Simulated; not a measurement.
# SiOs: consecutive steps of a trajectory

Theory: DFT PBE, scalar-relativistic, plane waves, PAW. The runs took a 420 eV cutoff, a shifted (0.5, 0.5, 0.5 steps) 2×2×2 mesh and Fermi–Dirac smearing (0.039 eV). The mesh is coarse. Spin–orbit coupling is left out, which can shift energies with elements as heavy as these. No spin polarisation.

16 atoms, starting at 1.01 times the perfect crystal's volume (space group P2_13, the cell as given, not relaxed at this level); Langevin thermostat at 450 K (friction 0.02 fs⁻¹), fixed cell; 69 steps of 6 fs. The run is short and not equilibrated. The time step is on the long side.

Positions in Å, velocities in 0.01 Å/fs, forces in eV/Å; dE is the potential energy from the first frame shown.

```xyz
16
Lattice="-4.7447 4.7447 0.0000 0.0000 4.7447 -4.7447 -4.7447 0.0000 -4.7447" Properties=species:S:1:pos:R:3:v100:R:3:forces:R:3 pbc="T T T" time_fs=138.00 dE_eV=0.0000 T_K=541
Si   -5.5746    8.7540   -5.5420    0.3354   -0.2076   -0.6686    0.6734   -0.7938   -0.6454
Si   -5.5194    3.9783   -5.5662   -0.1418    0.3317   -0.3111    0.4949   -0.4431   -0.3596
Si   -6.3018    5.5194   -7.9525   -0.1100    0.1121    0.1396   -0.3105    0.0493    0.1625
Si   -6.2818    5.4409   -3.2838    0.4145   -0.0066   -0.0787   -0.9351    0.1786    0.7037
Si   -7.8605    7.7401   -8.8255    0.1267   -0.8485    0.2693   -0.2206    1.3922    0.8324
Si   -3.0693    3.1763   -4.0127    0.8453    0.4439    0.0396   -0.3032   -0.2964   -0.2717
Si   -8.7118    6.2957   -6.3465   -0.0619   -0.1794   -0.0525   -0.4997    0.4643   -0.6425
Si   -3.9703    6.3190   -6.4295   -0.2657   -0.4350   -0.1584   -0.1776    0.1814   -0.2156
Os   -4.0839    5.3846   -4.1710    0.2908    0.1019    0.0798    0.0047   -1.0019   -1.1450
Os   -4.1370    0.5375   -4.1854    0.0859    0.0176   -0.3529    0.6233    0.2188    0.2631
Os   -2.9604    4.1231   -6.5342   -0.3181   -0.0336   -0.3671   -0.7089   -0.0308   -1.2992
Os   -2.9548    4.1225   -1.8242   -0.1798   -0.0751    0.0088    0.3885   -0.1351    0.0284
Os   -6.5342    6.5015   -5.4524   -0.0500   -0.0098   -0.2315    0.9694   -0.2663    0.4104
Os   -1.7533    1.6877   -0.7344   -0.0621    0.0142    0.0885    0.6031    0.9482    0.3201
Os   -5.3255    3.0260   -3.1096   -0.0090   -0.0824    0.0615   -0.0220   -0.9506    0.9077
Os   -0.5553    2.9159   -3.0760   -0.0133   -0.3007    0.0041   -0.5796    0.4852    0.9507
16
Lattice="-4.7447 4.7447 0.0000 0.0000 4.7447 -4.7447 -4.7447 0.0000 -4.7447" Properties=species:S:1:pos:R:3:v100:R:3:forces:R:3 pbc="T T T" time_fs=144.00 dE_eV=0.0593 T_K=566
Si   -5.5351    8.7298   -5.5808    0.9354   -0.5664   -0.6079    0.2250   -0.4815   -0.4918
Si   -5.5230    3.9963   -5.5845    0.0207    0.2481   -0.2760    0.4836   -0.6503   -0.1384
Si   -6.3047    5.5269   -7.9506    0.0303    0.1245   -0.0913   -0.1603   -0.0880    0.0290
Si   -6.2620    5.4431   -3.2779    0.2138    0.0613    0.2646   -1.2212    0.0090    0.5998
Si   -7.8638    7.7000   -8.8112   -0.2358   -0.4411    0.1976   -0.2141    1.8693    0.7161
Si   -3.0154    3.1993   -4.0073    0.9007    0.3056    0.1281   -0.8009   -0.4768   -0.3936
Si   -8.7153    6.2862   -6.3505   -0.0537   -0.1217   -0.0757   -0.4742    0.6266   -0.5754
Si   -3.9844    6.2937   -6.4358   -0.1861   -0.3856   -0.0628   -0.0033    0.4042   -0.3067
Os   -4.0690    5.3892   -4.1704    0.2039    0.0440   -0.0607   -0.1472   -1.4220   -1.1834
Os   -4.1316    0.5399   -4.2065    0.0890    0.0582   -0.3470    0.2862   -0.1102    0.6183
Os   -2.9806    4.1220   -6.5595   -0.3434   -0.0037   -0.4683   -0.0051   -0.1111   -0.8865
Os   -2.9663    4.1192   -1.8222   -0.2012   -0.0360    0.0560    0.7156   -0.1808    0.0199
Os   -6.5357    6.4984   -5.4660    0.0026   -0.0949   -0.2167    1.1237   -0.2876    0.5738
Os   -1.7553    1.6870   -0.7309   -0.0032   -0.0406    0.0228    0.6826    0.8028    0.0623
Os   -5.3242    3.0178   -3.1078    0.0563   -0.1873   -0.0082    0.2394   -0.7364    0.5924
Os   -0.5569    2.9012   -3.0727   -0.0421   -0.1860    0.1037   -0.7298    0.8327    0.7640
16
Lattice="-4.7447 4.7447 0.0000 0.0000 4.7447 -4.7447 -4.7447 0.0000 -4.7447" Properties=species:S:1:pos:R:3:v100:R:3:forces:R:3 pbc="T T T" time_fs=150.00 dE_eV=0.1549 T_K=619
Si   -5.4749    8.6939   -5.6200    1.0093   -0.5935   -0.6787   -0.3724   -0.1158   -0.2870
Si   -5.5346    4.0011   -5.5917   -0.4031   -0.0962    0.0539    0.5351   -0.7010    0.0353
Si   -6.3022    5.5386   -7.9515    0.0526    0.2407    0.0501   -0.1560   -0.3089   -0.0792
Si   -6.2552    5.4493   -3.2632    0.0119    0.1306    0.2005   -1.2282   -0.1533    0.3753
Si   -7.8759    7.6850   -8.7921   -0.1404   -0.0520    0.4042    0.0302    1.9150    0.3831
Si   -2.9615    3.2154   -4.0126    0.8477    0.2324   -0.3061   -1.2701   -0.4685   -0.4088
Si   -8.7202    6.2830   -6.3565   -0.1004    0.0213   -0.1161   -0.4005    0.6949   -0.5073
Si   -3.9935    6.2678   -6.4402   -0.1072   -0.4515   -0.0929    0.1135    0.6451   -0.4015
Os   -4.0545    5.3930   -4.1766    0.2758    0.0774   -0.1467   -0.4281   -1.7958   -1.0580
Os   -4.1256    0.5405   -4.2264    0.1053   -0.0406   -0.3104    0.0122   -0.2966    0.8940
Os   -2.9980    4.1218   -6.5895   -0.2268   -0.0088   -0.5239    0.7099   -0.3007   -0.3614
Os   -2.9769    4.1191   -1.8214   -0.1467    0.0309   -0.0297    1.0021   -0.2920   -0.1111
Os   -6.5349    6.4928   -5.4813    0.0246   -0.0919   -0.2920    1.2301   -0.2699    0.7691
Os   -1.7553    1.6853   -0.7299    0.0008   -0.0182    0.0111    0.6344    0.7465   -0.0020
Os   -5.3203    3.0029   -3.1080    0.0779   -0.3069   -0.0020    0.4876   -0.4075    0.2321
Os   -0.5603    2.8910   -3.0667   -0.0760   -0.1471    0.0930   -0.8996    1.1085    0.5275
16
Lattice="-4.7447 4.7447 0.0000 0.0000 4.7447 -4.7447 -4.7447 0.0000 -4.7447" Properties=species:S:1:pos:R:3:v100:R:3:forces:R:3 pbc="T T T" time_fs=156.00 dE_eV=0.2616 T_K=464
Si   -5.4191    8.6582   -5.6586    0.8051   -0.5560   -0.5704   -0.8090    0.2704    0.0739
Si   -5.5598    3.9885   -5.5839   -0.4151   -0.3080    0.2111    0.7303   -0.5565    0.1120
Si   -6.3077    5.5528   -7.9435   -0.2317    0.2072    0.1963   -0.1306   -0.5689   -0.2959
Si   -6.2621    5.4556   -3.2520   -0.2164    0.0681    0.1518   -0.9986   -0.2567    0.1522
Si   -7.8890    7.6919   -8.7721   -0.2717    0.2488    0.2148    0.2917    1.6071   -0.0888
Si   -2.9162    3.2224   -4.0294    0.6193    0.0219   -0.2352   -1.6820   -0.2612   -0.2438
Si   -8.7294    6.2995   -6.3677   -0.1862    0.5002   -0.2299   -0.2023    0.4021   -0.2400
Si   -3.9995    6.2504   -6.4531   -0.0750   -0.1221   -0.3291    0.2737    0.7045   -0.3268
Os   -4.0384    5.3933   -4.1887    0.2519   -0.0728   -0.2521   -0.8514   -1.9917   -0.8892
Os   -4.1229    0.5358   -4.2388   -0.0183   -0.1158   -0.1030   -0.2331   -0.2764    0.8928
Os   -3.0086    4.1195   -6.6184   -0.1187   -0.0666   -0.4324    1.1688   -0.3938    0.1532
Os   -2.9862    4.1196   -1.8217   -0.1598   -0.0141    0.0164    1.1422   -0.3227   -0.2889
Os   -6.5350    6.4895   -5.4925   -0.0244   -0.0188   -0.0792    1.2852   -0.3591    0.8389
Os   -1.7534    1.6846   -0.7282    0.0628   -0.0063    0.0449    0.4797    0.6966    0.0324
Os   -5.3139    2.9836   -3.1076    0.1348   -0.3300    0.0085    0.6237   -0.0109   -0.1972
Os   -0.5653    2.8840   -3.0626   -0.0929   -0.0833    0.0390   -1.0882    1.3172    0.3155
16
Lattice="-4.7447 4.7447 0.0000 0.0000 4.7447 -4.7447 -4.7447 0.0000 -4.7447" Properties=species:S:1:pos:R:3:v100:R:3:forces:R:3 pbc="T T T" time_fs=162.00 dE_eV=0.3395 T_K=510
Si   -5.3743    8.6272   -5.6945    0.6542   -0.4406   -0.5784   -1.1542    0.6235    0.5474
Si   -5.5731    3.9616   -5.5663   -0.0229   -0.5538    0.3714    0.8046   -0.2111    0.0439
Si   -6.3274    5.5576   -7.9348   -0.4092   -0.0572    0.0695    0.0148   -0.6618   -0.5189
Si   -6.2783    5.4550   -3.2369   -0.2820   -0.0792    0.3200   -0.5855   -0.1673   -0.1604
Si   -7.9040    7.7272   -8.7570   -0.2015    0.8548    0.2327    0.5321    0.9044   -0.6333
Si   -2.8876    3.2199   -4.0426    0.3062   -0.0809   -0.1917   -1.9370   -0.0392   -0.1138
Si   -8.7394    6.3337   -6.3835   -0.1153    0.5759   -0.2489    0.1180   -0.2052    0.2316
Si   -3.9988    6.2567   -6.4708    0.1191    0.2996   -0.2332    0.4834    0.3891   -0.0526
Os   -4.0226    5.3871   -4.2026    0.2699   -0.1320   -0.2095   -1.2948   -1.8854   -0.7358
Os   -4.1268    0.5249   -4.2427   -0.1156   -0.2449   -0.0338   -0.3969    0.0058    0.6208
Os   -3.0129    4.1159   -6.6416   -0.0231   -0.0526   -0.3333    1.3494   -0.2811    0.6996
Os   -2.9943    4.1213   -1.8221   -0.1106    0.0722   -0.0309    1.2779   -0.3003   -0.3240
Os   -6.5344    6.4871   -5.4996    0.0442   -0.0636   -0.1555    1.2491   -0.4819    0.9092
Os   -1.7498    1.6892   -0.7252    0.0532    0.1585    0.0573    0.2508    0.6020    0.1559
Os   -5.3042    2.9637   -3.1046    0.1906   -0.3293    0.0834    0.5614    0.2866   -0.7359
Os   -0.5723    2.8799   -3.0590   -0.1429   -0.0518    0.0785   -1.2732    1.4220    0.0664
16
Lattice="-4.7447 4.7447 0.0000 0.0000 4.7447 -4.7447 -4.7447 0.0000 -4.7447" Properties=species:S:1:pos:R:3:v100:R:3:forces:R:3 pbc="T T T" time_fs=168.00 dE_eV=0.4667 T_K=413
Si   -5.3446    8.6089   -5.7261    0.3070   -0.1468   -0.4241   -1.4346    0.8526    1.0366
Si   -5.5794    3.9234   -5.5383   -0.1830   -0.6657    0.5385    0.8368    0.3085   -0.1859
Si   -6.3470    5.5527   -7.9366   -0.2302   -0.1053   -0.1355    0.1753   -0.6468   -0.5951
Si   -6.2985    5.4419   -3.2231   -0.3390   -0.3183    0.1003   -0.0945    0.2173   -0.5129
Si   -7.9147    7.7825   -8.7483   -0.1451    0.8876    0.0021    0.6363   -0.0851   -1.1583
Si   -2.8810    3.2190   -4.0552   -0.0837    0.0502   -0.2235   -1.9049   -0.0246   -0.0686
Si   -8.7461    6.3611   -6.3979   -0.0775    0.2847   -0.1923    0.4086   -0.7105    0.5810
Si   -3.9972    6.2801   -6.4808   -0.0394    0.4217   -0.0675    0.7388   -0.1680    0.2537
Os   -4.0089    5.3774   -4.2160    0.1794   -0.1857   -0.2368   -1.7104   -1.6199   -0.6170
Os   -4.1322    0.5135   -4.2442   -0.0645   -0.1291   -0.0190   -0.5244    0.4169    0.3105
Os   -3.0147    4.1110   -6.6631   -0.0356   -0.1075   -0.3715    1.3687   -0.0228    1.3808
Os   -2.9988    4.1251   -1.8245   -0.0360    0.0530   -0.0467    1.3841   -0.3657   -0.2666
Os   -6.5312    6.4837   -5.5088    0.0604   -0.0516   -0.1484    1.1276   -0.4814    1.1292
Os   -1.7462    1.6956   -0.7228    0.0626    0.0547    0.0246   -0.0131    0.4142    0.3026
Os   -5.2961    2.9443   -3.1002    0.0766   -0.3116    0.0524    0.4104    0.5368   -1.3214
Os   -0.5805    2.8781   -3.0512   -0.1316   -0.0106    0.1755   -1.4046    1.3786   -0.2686
16
Lattice="-4.7447 4.7447 0.0000 0.0000 4.7447 -4.7447 -4.7447 0.0000 -4.7447" Properties=species:S:1:pos:R:3:v100:R:3:forces:R:3 pbc="T T T" time_fs=174.00 dE_eV=0.5780 T_K=317
Si   -5.3411    8.6116   -5.7450   -0.1984    0.2346   -0.1835   -1.5136    0.8361    1.2306
Si   -5.5777    3.8824   -5.5106    0.2370   -0.6459    0.3553    0.8118    0.8289   -0.4619
Si   -6.3572    5.5319   -7.9495   -0.0951   -0.5694   -0.2855    0.3141   -0.4864   -0.4939
Si   -6.3114    5.4276   -3.2170   -0.0531   -0.1171    0.0795    0.2865    0.6292   -0.7704
Si   -7.9202    7.8327   -8.7475   -0.0376    0.6900   -0.0204    0.6558   -1.0112   -1.5990
Si   -2.8926    3.2218   -4.0725   -0.2790    0.0295   -0.3416   -1.6899   -0.1773    0.0621
Si   -8.7404    6.3746   -6.4019    0.2714    0.1431    0.0572    0.4275   -0.9209    0.5768
Si   -3.9919    6.2979   -6.4762    0.2222    0.1406    0.2242    0.8026   -0.4742    0.3153
Os   -4.0011    5.3650   -4.2305    0.0760   -0.2243   -0.2409   -2.0083   -1.3263   -0.4672
Os   -4.1337    0.5068   -4.2466    0.0122   -0.0863   -0.0646   -0.6797    0.7796    0.1253
Os   -3.0155    4.1049   -6.6852    0.0092   -0.0920   -0.3572    1.3754    0.2001    2.0973
Os   -3.0000    4.1289   -1.8246   -0.0026    0.0714    0.0444    1.4070   -0.5194   -0.2670
Os   -6.5301    6.4793   -5.5134   -0.0247   -0.0917   -0.0044    1.1324   -0.3429    1.2897
Os   -1.7427    1.6965   -0.7230    0.0501   -0.0301   -0.0294   -0.2202    0.1711    0.4209
Os   -5.2926    2.9286   -3.1004    0.0362   -0.2115   -0.0608    0.3044    0.6192   -1.5180
Os   -0.5867    2.8798   -3.0417   -0.0765    0.0641    0.1376   -1.4059    1.1945   -0.5407
```

Problem. What is the next frame? The thermostat's random kicks make it one of many possible.

Solution.
```xyz
16
Lattice="-4.7447 4.7447 0.0000 0.0000 4.7447 -4.7447 -4.7447 0.0000 -4.7447" Properties=species:S:1:pos:R:3:v100:R:3:forces:R:3 pbc="T T T" time_fs=180.00 dE_eV=0.5504 T_K=353
Si   -5.3647    8.6273   -5.7498   -0.5673    0.2706    0.0084   -1.3215    0.6312    1.0887
Si   -5.5629    3.8460   -5.4793    0.2376   -0.5247    0.6497    0.6168    1.2508   -0.8386
Si   -6.3648    5.4934   -7.9747   -0.1350   -0.6794   -0.5263    0.5333   -0.1533   -0.2054
Si   -6.3071    5.4253   -3.2192    0.2025    0.0541   -0.1658    0.3366    0.7492   -0.8682
Si   -7.9298    7.8530   -8.7540   -0.2763   -0.0547   -0.2161    0.7059   -1.3993   -1.7670
Si   -2.9249    3.2268   -4.0959   -0.7567    0.0983   -0.4176   -1.2864   -0.5407    0.2624
Si   -8.7324    6.3775   -6.4081   -0.0038   -0.0518   -0.2686    0.4502   -1.0013    0.5445
Si   -3.9722    6.3089   -6.4691    0.4098    0.2269   -0.0026    0.5511   -0.4621    0.1608
Os   -3.9967    5.3510   -4.2431    0.0696   -0.2347   -0.1776   -2.1693   -0.9241   -0.3316
Os   -4.1351    0.5028   -4.2509   -0.0593   -0.0468   -0.0799   -0.7208    0.9531    0.0233
Os   -3.0135    4.1030   -6.7010    0.0586    0.0308   -0.1638    1.3985    0.2668    2.3837
Os   -2.9987    4.1305   -1.8232    0.0441   -0.0226    0.0008    1.3307   -0.6972   -0.2855
Os   -6.5275    6.4756   -5.5130    0.1111   -0.0287    0.0199    1.0750   -0.1535    1.3314
Os   -1.7370    1.6939   -0.7245    0.1367   -0.0589   -0.0185   -0.3822   -0.0638    0.4671
Os   -5.2929    2.9173   -3.1064   -0.0462   -0.1666   -0.1361    0.2476    0.5057   -1.2473
Os   -0.5920    2.8847   -3.0319   -0.0979    0.0967    0.1875   -1.3655    1.0383   -0.7184
```

Wall time of the runs with 16 atoms in the input: PBE single point, 1.4 s; PBE dynamics run, 91 s. They ran on 4 threads (processor not recorded). Launch command: `dft run input.yaml --threads 4 --pin off --max-ram 5120MiB --backend cpu --events-out ev --progress --plain --runs-dir out`. The times give a sense of scale, and aren't a controlled comparison. The program was a development build.
